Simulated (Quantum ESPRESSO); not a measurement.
# RhIn and the effect of the choice of potentials or basis

The cell as given:

```cif
data_structure
_symmetry_space_group_name_H-M 'Pm-3m'
_symmetry_Int_Tables_number 221
_cell_length_a 3.1960
_cell_length_b 3.1960
_cell_length_c 3.1960
_cell_angle_alpha 90.000
_cell_angle_beta 90.000
_cell_angle_gamma 90.000
_cell_volume 32.65
loop_
_atom_site_label
_atom_site_type_symbol
_atom_site_symmetry_multiplicity
_atom_site_Wyckoff_symbol
_atom_site_fract_x
_atom_site_fract_y
_atom_site_fract_z
_atom_site_occupancy
In1 In 1 b 0.50000 0.50000 0.50000 1
Rh1 Rh 1 a 0.00000 0.00000 0.00000 1
```

Kept alike: task relaxation of cell and atoms; functional PBEsol; k mesh 8 × 8 × 8; occupations fermi-dirac, width 0.05 eV; no spin polarisation. Program: Quantum ESPRESSO. Cutoffs run from 762 to 1197 eV. The mesh is that of the run's cell of 2 atoms. No spin-orbit coupling.

```csv
choice of potentials or basis,volume (Å³/atom)
GBRV 1.5 PBEsol,16.147
PseudoDojo 0.4 SR PBEsol stringent,16.250
PseudoDojo 0.4.1 SR PBEsol standard,16.266
```

The relaxations keep at least the cell's symmetry (Pm-3m). For a metal such a mesh leaves the last digits unconverged. Relaxations stop with a little pressure left, so the last digits of a volume or edge aren't settled.

**Question.** What does the choice of potentials or basis change here?

**Answer.** The volume runs from 16.147 (GBRV 1.5 PBEsol) to 16.266 Å³/atom (PseudoDojo 0.4.1 SR PBEsol standard).

The three sets of potentials give nearly the same equilibrium volume for RhIn. The only separation worth noting is between GBRV, at 16.147 Å³/atom, and the two PseudoDojo sets, which lie too close together to be ranked. In the CsCl-type structure both atoms sit on sites fixed by symmetry, so the volume is the only structural freedom. The slightly smaller GBRV cell therefore means a uniform shortening of all Rh–In contacts, not a different bonding pattern.

This insensitivity is reasonable for a compact intermetallic held together by Rh 4d states mixing with In 5s and 5p states, on top of a broad metallic band. All three sets have to reproduce the same valence scattering, and the functional that governs the overall bond length is common to them. The remaining offset probably reflects how each set constructs its pseudized Rh 4d and In 4d shells and treats the deeper semicore states. Without an all-electron reference, the spread measures consistency between the potentials and doesn't show which volume is the most accurate for this functional.

Cost: 3 timed runs behind this (PBEsol cell relaxation; inputs of 2 atoms) took 41 to 52 s of wall time each, on 2 MPI ranks of Arm Neoverse V2. Launch command: `OMP_NUM_THREADS=1 mpirun -n 2 pw.x -nk 2 -in pw.in > pw.out`. The hosts were shared, so the times are rough. Quantum ESPRESSO was version 7.5.
